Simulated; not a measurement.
Crystal: SiC (Moissanite 3C).

```
CELL_PARAMETERS angstrom
0.00000 2.17900 2.17900
2.17900 0.00000 2.17900
2.17900 2.17900 0.00000
ATOMIC_POSITIONS crystal
Si 0.00000 0.00000 0.00000
C 0.75000 0.75000 0.75000
```

Base run:

| Item | Value |
| --- | --- |
| Program | unnamed code |
| Functional | LDA |
| Potentials or basis | all-electron LAPW, scalar-relativistic |
| Cutoff | 350 eV |
| Density cutoff | 1400 eV |
| Basis error allowed | 0.001 eV/atom |
| k mesh | 10 × 10 × 10 |
| Occupations | fermi-dirac, width 0.05 eV |
| Spin | no spin polarisation |

Its results: band gap on the k mesh 1.32 eV, indirect (least direct gap 4.51 eV); pressure -4.4 GPa.

Q: The run is repeated on the same cell with these changes: functional from LDA to BLYP. What comes out?

A: Band gap on the k mesh 1.70 eV, indirect (least direct gap 4.82 eV); pressure 7.9 GPa.

BLYP binds less tightly than LDA, so the same cell stands under more pressure.

Not every run made on this cell is shown here.

Time and hardware: of two timed runs behind this (inputs of 2 atoms), the shorter needed 7.8 s of wall time and the longer 11 s, on one thread of Arm Neoverse V1 or Intel Xeon Platinum 8375C (Ice Lake). The hosts were shared with other jobs. The program was a development build.
